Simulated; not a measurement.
**TaS2: pressure against volume**

One table from this session's results is given with a row withheld; the runs are named, their logs left out.

Program: an electronic-structure code. Level of theory: DFT LDA, scalar-relativistic. These are calculated values, not measurements.

## The starting structure

It takes space group R3m (No. 160, trigonal). Conventional cell: a = 3.338 Å, b = 3.338 Å, c = 18.985 Å, α = 90.00°, β = 90.00°, γ = 120.00°. Ta (site symmetry 3m) has 6 S at 2.47 Å as nearest neighbours. Around S (site symmetry 3m) lie 3 Ta at 2.47 Å.

As a file:

```
CELL_PARAMETERS angstrom
1.66881 0.96349 6.32841
-1.66881 0.96349 6.32841
0.00000 -1.92698 6.32841
ATOMIC_POSITIONS crystal
Ta 0.16675 0.16675 0.16675
S 0.58181 0.58181 0.58181
S 0.41845 0.41845 0.41845
```

Atoms are numbered in the order of the input: Ta1, S2, S3.

Set-up of the first run:

input.yaml reads:

```yaml
crystal:
  lattice:
    - [1.6347460483, 0.9438210711, 6.1992260361]
    - [-1.6347460483, 0.9438210711, 6.1992260361]
    - [0.0, -1.8876421421, 6.1992260361]
  atoms:
    - { symbol: Ta, position: [0.16674899, 0.16674899, 0.16674899] }
    - { symbol: S, position: [0.58180508, 0.58180508, 0.58180508] }
    - { symbol: S, position: [0.41844593, 0.41844593, 0.41844593] }
kpoints:
  mp_grid: { grid: [13, 13, 13] }
  band_path:
    path:
      - [0.0, 0.0, 0.0]
      - [-0.5, -0.5, -0.5]
      - [-0.5, -0.1821196784, -0.8178803216]
      - [-0.1821196784, 0.1821196784, -0.5]
      - [0.0, 0.0, -0.5]
      - [0.0, 0.0, 0.0]
      - [0.0, 0.3410598392, -0.3410598392]
      - [-0.3410598392, 0.0, -0.6589401608]
      - [-0.5, 0.0, -0.5]
    npoints: 5
scf:
  occupations: { method: fermi_dirac, width: 0.03 }
hamiltonian:
  xc: lda
  pseudopotentials: { kind: all_electron, lapw: { basis_error: 0.001 } }
output:
  forces: true
  stress: true
  eigenvalues: true
```

The run is started by

```bash
$ dft run input.yaml --threads 1 --pin off --max-ram 6144MiB --backend cpu --events-out ev --progress --plain --runs-dir out
```

Among the steps run: Volume × 0.94, LAPW; Volume × 0.94, PAW; Volume × 0.94, crystal datasets; Volume × 0.98, LAPW; Volume × 0.98, PAW; Volume × 0.98, crystal datasets; Volume × 1.01, LAPW; Volume × 1.01, PAW; Volume × 1.01, crystal datasets; Volume × 1.04, LAPW; Volume × 1.04, PAW; Volume × 1.04, crystal datasets.

One of the session's tables, all rows but one given; the rest of the session is left out.

It belongs to the step «The equation of state». 

```
          method  volume (Å³/atom)  pressure (GPa)  largest force (eV/Å)
            LAPW            19.130            2.76                 0.710
            LAPW            19.944               ?                     ?
            LAPW            20.554           -6.50                 0.434
            LAPW            21.165           -9.50                 0.834
             PAW            19.130            2.80                 0.717
             PAW            19.944           -2.96                 0.024
             PAW            20.554           -6.53                 0.436
             PAW            21.165           -9.55                 0.838
crystal datasets            19.130            2.75                 0.710
crystal datasets            19.944           -2.96                 0.022
crystal datasets            20.554           -6.50                 0.434
crystal datasets            21.165           -9.51                 0.834
```

**Question.** Estimate the row for LAPW, 19.944.

The run gave: pressure (GPa): -2.95; largest force (eV/Å): 0.021. In the column «pressure (GPa)» it lies between crystal datasets, 19.944 (-2.96) and crystal datasets, 19.130 (2.75).

To keep in mind: Shape and positions are held, so a fully relaxed modulus can be lower. Warnings in the runs' records: gradients without spin orbit, crystal datasets made.

Time and hardware: 12 timed runs behind this (inputs of 3 atoms) needed 21 s to 4.7 min of wall time each (median 2.3 min), on one thread of Arm Neoverse V1. The hosts were shared with other jobs. The program was a development build.
